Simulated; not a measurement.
**Ta: properties at the relaxed cell**

Aim: for Ta, see whether it has a gap, which orbitals make up the states near it and how charge is shared, compare with the cell as listed and measure the bulk modulus from energies at several volumes.

Method: DFT PBEsol, scalar-relativistic, plane waves, PAW.

1 further run of the same task is left out (set aside as unsound or not needed).

**Experimental background.**

From “Refinement of the equation of state of tantalum”, 2004, arxiv:cond-mat/0403080, for a bulk crystal of Ta: bulk modulus 194 GPa.

How close the calculation comes is told below.

## 1. Starting point

Symmetry: Im-3m, No. 229, cubic system. The conventional cell has a = 3.281 Å, b = 3.281 Å, c = 3.281 Å, α = 90.00°, β = 90.00°, γ = 90.00°. Ta (site symmetry m-3m) has 8 Ta at 2.84 Å as nearest neighbours.

Structure file:

```cif
data_structure
_symmetry_space_group_name_H-M 'Im-3m'
_symmetry_Int_Tables_number 229
_cell_length_a 3.2805
_cell_length_b 3.2805
_cell_length_c 3.2805
_cell_angle_alpha 90.000
_cell_angle_beta 90.000
_cell_angle_gamma 90.000
_cell_volume 35.30
loop_
_atom_site_label
_atom_site_type_symbol
_atom_site_symmetry_multiplicity
_atom_site_Wyckoff_symbol
_atom_site_fract_x
_atom_site_fract_y
_atom_site_fract_z
_atom_site_occupancy
Ta1 Ta 2 a 0.00000 0.00000 0.00000 1
```

It is the result of an earlier relaxation at this level (volume 17.65 Å³/atom; gap on the mesh: none (metal)).

## 2. Electronic structure at the relaxed geometry

The input, input.yaml:

```yaml
crystal:
  lattice:
    - [-1.6402597622, 1.6402597622, 1.6402597622]
    - [1.6402597622, -1.6402597622, 1.6402597622]
    - [1.6402597622, 1.6402597622, -1.6402597622]
  atoms:
    - { symbol: Ta, position: [0.0, 0.0, 0.0] }
basis:
  ecutwfc: 420
kpoints:
  mp_grid: { grid: [18, 18, 18] }
  band_path:
    path:
      - [[0.0, 0.0, 0.0], [0.5, -0.5, 0.5], [0.0, 0.0, 0.5], [0.0, 0.0, 0.0], [0.25, 0.25, 0.25], [0.5, -0.5, 0.5]]
      - [[0.25, 0.25, 0.25], [0.0, 0.0, 0.5]]
    npoints: 14
hamiltonian:
  xc: pbesol
scf:
  occupations: { method: gaussian, width: 0.1 }
  n_extra_bands: 6
output:
  forces: true
  stress: true
  eigenvalues: true
  populations: true
  dos: { projected: true, de: 0.02, nscf_kmesh: { grid: [27, 27, 27] } }
  bader: true
  write_density: true
  write_potential: true
  elf: true
  volumetric_format: npy
```

Started as:

```sh
> dft run input.yaml --threads 1 --pin off --max-ram 2560MiB --backend cpu --events-out ev --progress --plain --runs-dir out
```

What it wrote (excerpt; [...] marks lines left out):

```text
Warning: RAYON_NUM_THREADS=1 ignored (pool sized by the plan → 1); use --threads N
scf.n_extra_bands = 6 over 7 filled bands (N_el = 13.0): the run solves 13 bands
[...]
Pseudopotentials: kind: paw
Pseudopotential: Ta, paw, valence charge 13, recommended cutoff 420 eV (normal), Ta.paw
Functional definition: PBEsol
[...]
Crystal: 1 atoms, lattice volume = 17.652 Å³
Basis set: ecut = 420 eV, 369 PW (Γ), exchange–correlation on 40×40×40 points (8 copies of the dense FFT grid, shifted against one another)
Bands: 13, of which v1, the nominal top of the filled ones, is band 7 counted from 1 (6 counted from 0)
Symmetry: 48 space group operations
Space group: Im-3m (ITA 229), of the structure as read, at distance tolerance 2.6e-5 Å
k-points: 195 of 5832
[...]
SCF iter   1: F=—  HF=-9806.503684 eV  |F-HF|=—  |Δ(HF+E_count)|=         —  Δρ=2.37e-3  dr2=3.15e-4  ethr=1.77e-3  ⟨swp⟩=5.2  Hψ=13670  notcnv=0  defer=20
[...]
SCF iter   6: F=-9806.503382 eV  HF=-9806.503382 eV  |F-HF|=1.09e-11  |Δ(HF+E_count)|=   3.47e-9  Δρ=7.11e-7  dr2=3.28e-11  ethr=6.34e-11  ⟨swp⟩=7.4  Hψ=12963  notcnv=0
[...]
NSCF: frozen V_eff on 86 k-points
NSCF: frozen V_eff on 560 k-points
SCF converged after 6 iterations
Free energy (F): -9806.503382 eV
[...]
E sigma→0 (E₀):  -9806.500408 eV
Entropy (-TS):   -0.005949 eV (-5.949 meV/atom)
Fermi energy:    18.909773 eV
[...]
--- Forces (eV/Å), atoms counted from 1 ---
  atom   1  Ta    -0.00000000    -0.00000000     0.00000000
[...]
--- Stress (GPa, compression-positive) ---
       -0.015033      -0.000000       0.000000
       -0.000000      -0.015033       0.000000
        0.000000       0.000000      -0.015033
  P = ⅓ Tr σ = -0.0150 GPa (-0.150 kbar)
--- Band table (eV; the first three rows and the last of 195) ---
  k-point 0: bands = ["-48.0887", "-14.0032", "-14.0032", "-14.0032", "10.9151", "19.6212", "19.6212", "19.6212", "22.9628", "22.9628", "33.6170", "33.6170", "33.6170"]
[...]
--- Löwdin populations: 1 site ---
  site symbol       q [e]
     0     Ta     12.9194
  spilling = 0.006202 (of n_electrons = 13.000000)
--- Bader charges: 1 site ---
  site symbol  charge [e]  shift [e]
     0     Ta      0.0000     0.0000
  estimated error of the sums over rays = 2.5e-7 e
```

Wall time 13 s (1 thread of Intel Xeon 6975P-C (Granite Rapids), shared host); peak memory 0.36 GiB.

Site by site:

```
atom  Löwdin electrons  Bader charge (e)  Bader volume (Å³)
 Ta1             12.92             +0.00               17.6
```

bands.tsv at the labelled points (eV, zero at the Fermi level; the bands nearest the Fermi level):

```
point  band 5  band 6  band 7  band 8  band 9  band 10
    Γ   -8.00    0.71    0.71    0.71    4.05     4.05
    H   -3.94   -3.94    7.00    7.00    7.00     8.78
    N   -4.48   -1.62    1.70    3.95    5.00     8.01
    Γ   -8.00    0.71    0.71    0.71    4.05     4.05
    P   -1.25   -1.25   -1.25    5.19    5.19     7.23
    H   -3.94   -3.94    7.00    7.00    7.00     8.78
    P   -1.25   -1.25   -1.25    5.19    5.19     7.23
    N   -4.48   -1.62    1.70    3.95    5.00     8.01
```

States per cell in windows of 1 eV, from dos.tsv and pdos.tsv (zero at the Fermi level):

```
from  to  total  Ta 6s  Ta 5d
  -7  -6   0.09   0.08   0.00
  -6  -5   0.15   0.12   0.02
  -5  -4   0.43   0.19   0.22
  -4  -3   0.81   0.17   0.62
  -3  -2   0.69   0.06   0.61
  -2  -1   1.31   0.02   1.26
  -1   0   1.49   0.10   1.30
   0   1   0.75   0.05   0.63
   1   2   0.35   0.01   0.30
   2   3   0.71   0.02   0.67
   3   4   1.01   0.02   0.97
   4   5   1.43   0.04   1.36
   5   6   1.16   0.15   0.94
```

A further 8 or so states lie below the table's range.

The maps below are laid out on this run's own conventional cell (a, b, c = 3.281, 3.281, 3.281 Å).

Density in a lattice plane of the grid's cell (edges 3.28 and 3.28 Å, at 0.000 of the third edge), which holds Ta.

Ten even steps from '0' (0.23 e/Å³) to '9' (4.42 e/Å³):
```
899985210000000001258999
999864200000000000246899
987642100000000000124678
655421000000000000012455
322110000000000000001122
110000000000000000000001
000000000000000000000000
000000000000000000000000
000000000000000000000000
000000000000000000000000
000000000000000000000000
000000000000000000000000
000000000000000000000000
110000000000000000000001
322110000000000000001122
655421000000000000012455
987642100000000000124678
999864200000000000246899
899985210000000001258999
689985310000000001358998
```
Columns run along the first of these edges and rows up along the second, over one cell in 24 and 20 even steps from the bottom left corner. Atoms in the plane (fractional): Ta at (0.00, 0.00).

ELF in the same plane.

Ten even steps from ' ' (0.00) to '@' (0.72):
```
..::++%%@@%%**--::::--==++==--::::--**%%@@%%++::
++**%%@@@@%%++--::--==++**++==--::--++%%@@@@%%**
%%@@@@@@@@**==::::--++******++--::::==**@@@@@@@@
@@@@%%%%**==------==****##****==------==**%%%%@@
****++++==------==++**######**++==------==++++**
--------::----==++****######****++==----::::----
::::::::--==++++******************++++==--::::::
::----====++**************************++====----
====++++****######****++++++****######****++++==
++++****##########****++++++****##########****++
====++++****######****++++++****######****++++==
::----====++**************************++====----
::::::::--==++++******************++++==--::::::
------::::----==++****######****++==----::------
****++++==------==++**######**++==------==++++**
@@@@%%%%**==------==****##****==------==**%%%%@@
%%@@@@@@@@**==::::--++******++--::::==**@@@@@@@@
++**%%@@@@%%++--::--==++**++==--::--++%%@@@@%%**
..::++%%@@%%**--::::--==++==--::::--**%%@@%%++::
  ..==##@@@@**--..::--==++==--::..--**@@@@##==..
```
Columns run along the first of these edges and rows up along the second, over one cell in 24 and 20 even steps from the bottom left corner. Atoms in the plane (fractional): Ta at (0.00, 0.00).

Both are smooth fields of the valence electrons: close to the nuclei they are not physical.

Maxima of ELF outside the ion cores: 0.54 between the atoms, 1.8 Å from Ta.

## 3. The cell as listed, for comparison

The input, input.yaml:

```yaml
crystal:
  lattice:
    - [-1.65128, 1.65128, 1.65128]
    - [1.65128, -1.65128, 1.65128]
    - [1.65128, 1.65128, -1.65128]
  atoms:
    - { symbol: Ta, position: [0.0, 0.0, 0.0] }
basis:
  ecutwfc: 420
kpoints:
  mp_grid: { grid: [18, 18, 18] }
hamiltonian:
  xc: pbesol
scf:
  occupations: { method: gaussian, width: 0.1 }
output:
  forces: true
  stress: true
  eigenvalues: true
  populations: true
  write_density: true
  write_potential: true
  elf: true
  volumetric_format: npy
```

Started as:

```sh
> dft run input.yaml --threads 1 --pin off --max-ram 2560MiB --backend cpu --events-out ev --progress --plain --runs-dir out
```

What it wrote:

```text
Warning: RAYON_NUM_THREADS=1 ignored (pool sized by the plan → 1); use --threads N
Engine: dft, x86_64-unknown-linux-gnu
[... 3 set-up lines as earlier in the session ...]
  exchange = pbesol_x
  correlation = pbesol_c
Crystal: 1 atoms, lattice volume = 18.010 Å³
Basis set: ecut = 420 eV, 369 PW (Γ), exchange–correlation on 40×40×40 points (8 copies of the dense FFT grid, shifted against one another)
Bands: 11, of which v1, the nominal top of the filled ones, is band 7 counted from 1 (6 counted from 0)
[... 2 set-up lines as earlier in the session ...]
k-points: 195 of 5832
Non-local potential: Ta, projectors of the file, l = 0: 3, l = 1: 2, l = 2: 2, l = 3: 1
PAW form: soft (Blöchl's): semilocal exchange-correlation on the pseudo side does not see the compensation charge
PAW frozen core: Ta, regenerated for the run's functional, and the local potential with it (the file was generated under x = pbe(κ = 0.804, μ = 0.2195149727645171), c = pbe(β = 0.06672455060314922))
PAW one-centre angular grid: Ta, 590 points (default); XC on 64 Gauss nodes
Initial density: superposition of atomic densities (neutral atoms: chi_scale 0, normalization atom), corrected by the library's trained network
Initial wavefunctions: pseudopotential atomic-orbital guess
Functional: x = pbesol(κ = 0.804, μ = 0.12345679012345678), c = pbesol(β = 0.046)
SCF iter   1: F=—  HF=-9806.499001 eV  |F-HF|=—  |Δ(HF+E_count)|=         —  Δρ=2.18e-3  dr2=2.26e-4  ethr=1.77e-3  ⟨swp⟩=5.1  Hψ=12048  notcnv=0
preconditioner: auto → none  [metal: Δε(μ)=0.008 eV  Ē_g=8.309 eV  σ=0.100 eV  W_gap=0.04  n_scr=0 (ndim 8)  ℏωp=19.6 eV  f_vac=0.000  D(μ)=1.22/eV (n_scr^D=12)]
SCF iter   2: F=—  HF=-9806.498782 eV  |F-HF|=—  |Δ(HF+E_count)|=   2.19e-4  Δρ=1.01e-3  dr2=4.50e-5  ethr=1.74e-6  ⟨swp⟩=2.1  Hψ=4665  notcnv=0
SCF iter   3: F=—  HF=-9806.498821 eV  |F-HF|=—  |Δ(HF+E_count)|=   3.90e-5  Δρ=1.47e-4  dr2=1.18e-6  ethr=3.46e-7  ⟨swp⟩=1.1  Hψ=2125  notcnv=0
iter 4 did not close the SCF: its close was put off for the readings that it lacked (scf_convergence_deferred on its scf_iter line)
SCF iter   4: F=-9806.498821 eV  HF=-9806.498821 eV  |F-HF|=3.10e-8  |Δ(HF+E_count)|=   1.08e-7  Δρ=3.37e-5  dr2=6.51e-8  ethr=9.06e-9  ⟨swp⟩=2.8  Hψ=3373  notcnv=0
iter 5 did not close the SCF: its close was put off for the readings that it lacked (scf_convergence_deferred on its scf_iter line)
SCF iter   5: F=-9806.498821 eV  HF=-9806.498821 eV  |F-HF|=6.27e-9  |Δ(HF+E_count)|=   2.00e-8  Δρ=1.69e-5  dr2=1.33e-8  ethr=5.00e-10  ⟨swp⟩=1.2  Hψ=2192  notcnv=0
SCF iter   6: F=-9806.498821 eV  HF=-9806.498821 eV  |F-HF|=2.86e-10  |Δ(HF+E_count)|=   5.18e-9  Δρ=3.39e-6  dr2=6.48e-10  ethr=1.02e-10  ⟨swp⟩=6.0  Hψ=10955  notcnv=0
SCF 1 converged in 6 iterations: F = -9806.498821 eV  dr2 = 6.48e-10
SCF converged after 6 iterations
Free energy (F): -9806.498821 eV
Harris-Foulkes:  -9806.498821 eV  (|F-HF|=2.86e-10)
Internal energy: -9806.492742 eV  (E = F + TS)
E sigma→0 (E₀):  -9806.495782 eV
Entropy (-TS):   -0.006079 eV (-6.079 meV/atom)
Fermi energy:    18.481893 eV
--- Per-component energies (eV) ---
  E_band       = -105.241157
  E_kinetic    = 365.985132
  E_local      = -550.097553  (includes V_loc(G=0)·N_el)
  E_nonlocal   = 17.563443
  E_hartree    = 190.092641
  E_xc         = -216.887713
  E_vxc        = -203.688073  (∫ρ·V_xc dr)
  E_paw        = -8272.551051  (= ΣΔE_a)
  E_vpaw       = -115.189670  (= ΣTr[D̂ρ^β])
  E_aug_tail   = 0.000155  (compensation charges beyond the density's cutoff)
  E_ewald      = -1340.811443
  E_core_change = 0.213646  (= ΣΔE_core)
  E_smearing   = -0.006079  (= −TS)
  E_closure    = 0.000000  (closes the sum)
  Σ components = -9806.498821   (vs F -9806.498821, Δ=0.00e0)
--- Forces (eV/Å), atoms counted from 1 ---
  atom   1  Ta    -0.00000000     0.00000000    -0.00000000
  max |Σ_I F_I| component: 1.64e-32 eV/Å
--- Stress (GPa, compression-positive) ---
       -4.002247       0.000000       0.000000
       -0.000000      -4.002247       0.000000
        0.000000      -0.000000      -4.002247
  P = ⅓ Tr σ = -4.0022 GPa (-40.022 kbar)
--- Band table (eV; the first three rows and the last of 195) ---
  k-point 0: bands = ["-48.5691", "-14.5109", "-14.5109", "-14.5109", "10.5629", "19.1939", "19.1939", "19.1939", "22.4636", "22.4636", "33.1088"]
  k-point 1: bands = ["-48.5657", "-14.5497", "-14.5229", "-14.5111", "10.7009", "19.1035", "19.1689", "19.3296", "22.3136", "22.4637", "33.2342"]
  k-point 2: bands = ["-48.5556", "-14.6601", "-14.5572", "-14.5117", "11.1007", "18.8546", "19.0627", "19.7327", "22.0002", "22.4716", "33.5526"]
  k-point 194: bands = ["-48.3661", "-15.3356", "-15.3356", "-15.3356", "14.6599", "14.6599", "25.3185", "25.3185", "25.3185", "27.0831", "27.0831"]
--- Löwdin populations: 1 site ---
  site symbol       q [e]
     0     Ta     12.9153
  spilling = 0.006513 (of n_electrons = 13.000000)
```

Run time: 1.6 s. Hardware: 1 thread of Intel Xeon 6975P-C (Granite Rapids), shared host; peak memory 0.34 GiB.

Per atom:

```
atom  Löwdin electrons
 Ta1             12.92
```

Axes a, b and c in the maps are those of this run's conventional cell (a, b, c = 3.303, 3.303, 3.303 Å).

Density in a lattice plane of the grid's cell (edges 3.30 and 3.30 Å, at 0.000 of the third edge), which holds Ta.

Values in e/Å³, 12 rows by 12 columns:
```
4.15 4.32 3.22 1.22 0.35 0.25 0.22 0.25 0.35 1.22 3.22 4.32
3.77 3.22 1.86 0.70 0.31 0.24 0.23 0.24 0.31 0.70 1.85 3.22
1.51 1.22 0.70 0.38 0.27 0.24 0.23 0.24 0.27 0.38 0.70 1.22
0.38 0.35 0.31 0.27 0.25 0.23 0.23 0.23 0.25 0.27 0.31 0.35
0.25 0.25 0.24 0.24 0.23 0.23 0.22 0.23 0.23 0.24 0.24 0.25
0.22 0.22 0.23 0.23 0.23 0.22 0.22 0.22 0.23 0.23 0.23 0.22
0.25 0.25 0.24 0.24 0.23 0.23 0.22 0.23 0.23 0.24 0.24 0.25
0.38 0.35 0.31 0.27 0.25 0.23 0.23 0.23 0.25 0.27 0.31 0.35
1.51 1.22 0.70 0.38 0.27 0.24 0.23 0.24 0.27 0.38 0.70 1.22
3.77 3.22 1.85 0.70 0.31 0.24 0.23 0.24 0.31 0.70 1.86 3.22
4.15 4.32 3.22 1.22 0.35 0.25 0.22 0.25 0.35 1.22 3.22 4.32
3.10 4.15 3.77 1.51 0.38 0.25 0.22 0.25 0.38 1.51 3.77 4.15
```
Columns run along the first of these edges and rows up along the second, over one cell in 12 and 12 even steps from the bottom left corner. Atoms in the plane (fractional): Ta at (0.00, 0.00).

ELF in the same plane.

Values, 12 rows by 12 columns:
```
0.30 0.53 0.72 0.42 0.15 0.30 0.44 0.30 0.15 0.42 0.72 0.53
0.70 0.72 0.61 0.30 0.21 0.40 0.51 0.40 0.21 0.30 0.62 0.72
0.47 0.42 0.30 0.23 0.34 0.48 0.54 0.48 0.34 0.23 0.30 0.42
0.14 0.15 0.21 0.34 0.47 0.50 0.51 0.51 0.47 0.34 0.21 0.15
0.26 0.30 0.40 0.48 0.50 0.47 0.44 0.47 0.51 0.48 0.40 0.30
0.40 0.44 0.51 0.54 0.51 0.44 0.40 0.44 0.51 0.54 0.51 0.44
0.26 0.30 0.40 0.48 0.51 0.47 0.44 0.47 0.50 0.48 0.40 0.30
0.14 0.15 0.21 0.34 0.47 0.51 0.51 0.50 0.47 0.34 0.21 0.15
0.47 0.42 0.30 0.23 0.34 0.48 0.54 0.48 0.34 0.23 0.30 0.42
0.70 0.72 0.62 0.30 0.21 0.40 0.51 0.40 0.21 0.30 0.61 0.72
0.30 0.53 0.72 0.42 0.15 0.30 0.44 0.30 0.15 0.42 0.72 0.53
0.00 0.30 0.70 0.47 0.14 0.26 0.40 0.26 0.14 0.47 0.70 0.30
```
Columns run along the first of these edges and rows up along the second, over one cell in 12 and 12 even steps from the bottom left corner. Atoms in the plane (fractional): Ta at (0.00, 0.00).

Both are smooth fields of the valence electrons: close to the nuclei they are not physical.

Outside the cores ELF peaks at 0.54 between the atoms, 1.8 Å from Ta.

## 4. The cell scaled to 0.97 of its volume

The input, input.yaml:

```yaml
crystal:
  lattice:
    - [-1.6236903489, 1.6236903489, 1.6236903489]
    - [1.6236903489, -1.6236903489, 1.6236903489]
    - [1.6236903489, 1.6236903489, -1.6236903489]
  atoms:
    - { symbol: Ta, position: [0.0, 0.0, 0.0] }
basis:
  ecutwfc: 420
kpoints:
  mp_grid: { grid: [18, 18, 18] }
hamiltonian:
  xc: pbesol
scf:
  occupations: { method: gaussian, width: 0.1 }
output:
  forces: true
  stress: true
  eigenvalues: true
```

Started as:

```sh
> dft run input.yaml --threads 1 --pin off --max-ram 2560MiB --backend cpu --events-out ev --progress --plain --runs-dir out
```

What it wrote (excerpt; [...] marks lines left out):

```text
Warning: RAYON_NUM_THREADS=1 ignored (pool sized by the plan → 1); use --threads N
[...]
[... 3 set-up lines as earlier in the session ...]
[...]
Crystal: 1 atoms, lattice volume = 17.123 Å³
Basis set: ecut = 420 eV, 321 PW (Γ), exchange–correlation on 40×40×40 points (8 copies of the dense FFT grid, shifted against one another)
Bands: 11, of which v1, the nominal top of the filled ones, is band 7 counted from 1 (6 counted from 0)
[... 2 set-up lines as earlier in the session ...]
k-points: 195 of 5832
[...]
SCF iter   1: F=—  HF=-9806.492902 eV  |F-HF|=—  |Δ(HF+E_count)|=         —  Δρ=2.38e-3  dr2=3.09e-4  ethr=1.77e-3  ⟨swp⟩=5.2  Hψ=12057  notcnv=0
[...]
SCF iter   6: F=-9806.492649 eV  HF=-9806.492649 eV  |F-HF|=2.64e-10  |Δ(HF+E_count)|=  3.73e-10  Δρ=1.32e-6  dr2=3.21e-10  ethr=1.71e-11  ⟨swp⟩=2.6  Hψ=7222  notcnv=0
[...]
SCF converged after 6 iterations
Free energy (F): -9806.492649 eV
[...]
E sigma→0 (E₀):  -9806.489861 eV
Entropy (-TS):   -0.005577 eV (-5.577 meV/atom)
Fermi energy:    19.567105 eV
[...]
--- Forces (eV/Å), atoms counted from 1 ---
  atom   1  Ta    -0.00000000     0.00000000     0.00000000
[...]
--- Stress (GPa, compression-positive) ---
        6.687350      -0.000000      -0.000000
        0.000000       6.687350      -0.000000
        0.000000       0.000000       6.687350
  P = ⅓ Tr σ = 6.6874 GPa (66.874 kbar)
--- Band table (eV; the first three rows and the last of 195) ---
  k-point 0: bands = ["-47.3508", "-13.2196", "-13.2196", "-13.2196", "11.4662", "20.2808", "20.2808", "20.2808", "23.7335", "23.7335", "34.4025"]
[...]
```

Wall time 1.1 s (1 thread of Intel Xeon 6975P-C (Granite Rapids), shared host); peak memory 0.33 GiB.

## 5. Point at V/V0 = 1.03

The input, input.yaml:

```yaml
crystal:
  lattice:
    - [-1.6565010141, 1.6565010141, 1.6565010141]
    - [1.6565010141, -1.6565010141, 1.6565010141]
    - [1.6565010141, 1.6565010141, -1.6565010141]
  atoms:
    - { symbol: Ta, position: [0.0, 0.0, 0.0] }
basis:
  ecutwfc: 420
kpoints:
  mp_grid: { grid: [18, 18, 18] }
hamiltonian:
  xc: pbesol
scf:
  occupations: { method: gaussian, width: 0.1 }
output:
  forces: true
  stress: true
  eigenvalues: true
```

Started as:

```sh
> dft run input.yaml --threads 1 --pin off --max-ram 2560MiB --backend cpu --events-out ev --progress --plain --runs-dir out
```

What it wrote (excerpt; [...] marks lines left out):

```text
Warning: RAYON_NUM_THREADS=1 ignored (pool sized by the plan → 1); use --threads N
[...]
[... 3 set-up lines as earlier in the session ...]
[...]
Crystal: 1 atoms, lattice volume = 18.182 Å³
Basis set: ecut = 420 eV, 369 PW (Γ), exchange–correlation on 40×40×40 points (8 copies of the dense FFT grid, shifted against one another)
Bands: 11, of which v1, the nominal top of the filled ones, is band 7 counted from 1 (6 counted from 0)
[... 2 set-up lines as earlier in the session ...]
k-points: 195 of 5832
[...]
SCF iter   1: F=—  HF=-9806.493741 eV  |F-HF|=—  |Δ(HF+E_count)|=         —  Δρ=2.16e-3  dr2=2.20e-4  ethr=1.77e-3  ⟨swp⟩=5.1  Hψ=12027  notcnv=0
[...]
SCF iter   6: F=-9806.493581 eV  HF=-9806.493581 eV  |F-HF|=2.78e-10  |Δ(HF+E_count)|=   7.10e-9  Δρ=3.36e-6  dr2=6.40e-10  ethr=1.36e-10  ⟨swp⟩=2.7  Hψ=7088  notcnv=0
[...]
SCF converged after 6 iterations
Free energy (F): -9806.493581 eV
[...]
E sigma→0 (E₀):  -9806.490526 eV
Entropy (-TS):   -0.006110 eV (-6.110 meV/atom)
Fermi energy:    18.282148 eV
[...]
--- Forces (eV/Å), atoms counted from 1 ---
  atom   1  Ta     0.00000000    -0.00000000    -0.00000000
[...]
--- Stress (GPa, compression-positive) ---
       -5.779636       0.000000       0.000000
        0.000000      -5.779636      -0.000000
        0.000000      -0.000000      -5.779636
  P = ⅓ Tr σ = -5.7796 GPa (-57.796 kbar)
--- Band table (eV; the first three rows and the last of 195) ---
  k-point 0: bands = ["-48.7938", "-14.7476", "-14.7476", "-14.7476", "10.3999", "18.9946", "18.9946", "18.9946", "22.2308", "22.2308", "32.8718"]
[...]
```

Wall time 1.1 s (1 thread of Intel Xeon 6975P-C (Granite Rapids), shared host); peak memory 0.34 GiB.

[end of part 1 of 2]
